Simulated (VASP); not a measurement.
Co3Sn2S2 under changes of volume

One of the cells (15.849 Å³/atom); the others are scaled copies at fixed shape and fractional positions:

```xyz
7
Lattice="2.6964 1.5568 4.4048 -2.6964 1.5568 4.4048 0.0000 -3.1136 4.4048" Properties=species:S:1:pos:R:3 pbc="T T T"
Sn    0.0000    0.0000    0.0000
Sn    0.0000    0.0000    6.6072
Co   -1.3482    0.7784    2.2024
Co    1.3482    0.7784    2.2024
Co    0.0000   -1.5568    2.2024
S     0.0000    0.0000    9.4747
S     0.0000    0.0000    3.7397
```

- Program: VASP 6.6.1
- Functional: PBE
- Potentials or basis: VASP PAW PBE potentials, release 64 (Sn_d, Co, S)
- Cutoff: 520 eV
- k mesh: 6 × 6 × 6
- Occupations: fermi-dirac, width 0.05 eV
- Spin: collinear spin, ferromagnetic start
- Starting moments: [0.0, 0.0, 2.0, 2.0, 2.0, 0.0, 0.0] μB

```tsv
volume (Å³/atom)	energy over the lowest point (meV/atom)	pressure (GPa)	moment (μB per cell)	largest force (eV/Å)
14.606	28.62	10.0	0.92	0.297
14.917	12.54	6.5	0.94	0.021
15.227	?	?	?	?
15.849	0.00	-1.8	0.97	0.684
16.160	5.61	-4.0	0.98	0.884
16.470	15.24	-5.9	0.98	1.068
```

**Question.** What does the run at 15.227 Å³/atom give?

**Answer.** Energy over the lowest point 2.86 meV/atom; pressure 3.4 GPa; moment 0.95 μB per cell; largest force 0.233 eV/Å.

Worked out: A Birch-Murnaghan fit of order 3 (a polynomial in V^(-2/3)) to the other rows has its minimum at 15.62 Å³/atom with B0 = V·E''(V) = 127 GPa and B' = 4.8 at fixed shape and positions, which overstates the stiffness. It gives 2.89 meV/atom at 15.227 Å³/atom, against the run's 2.86, and -dE/dV = 3.5 GPa, against 3.4. A straight line through the other rows of the moment, of slope 0.0327 μB per Å³/atom, gives 0.95 μB, against the run's 0.95.

Energies are extrapolated to zero smearing.

Caveats: forces of over 1 eV/Å show positions far from the minimum, so gaps and moduli don't describe the material at rest (some runs).

Run times: 6 timed runs behind this (PBE equation of state; inputs of 7 atoms) needed 5.9 to 7.4 min of wall time each (median 5.9 min), on one MPI rank of Intel Xeon Platinum 8259CL (Skylake/Cascade Lake). Launch command: `mpirun -np 1 vasp_std > vasp.out`. The hosts were shared with other jobs, which can slow a run.
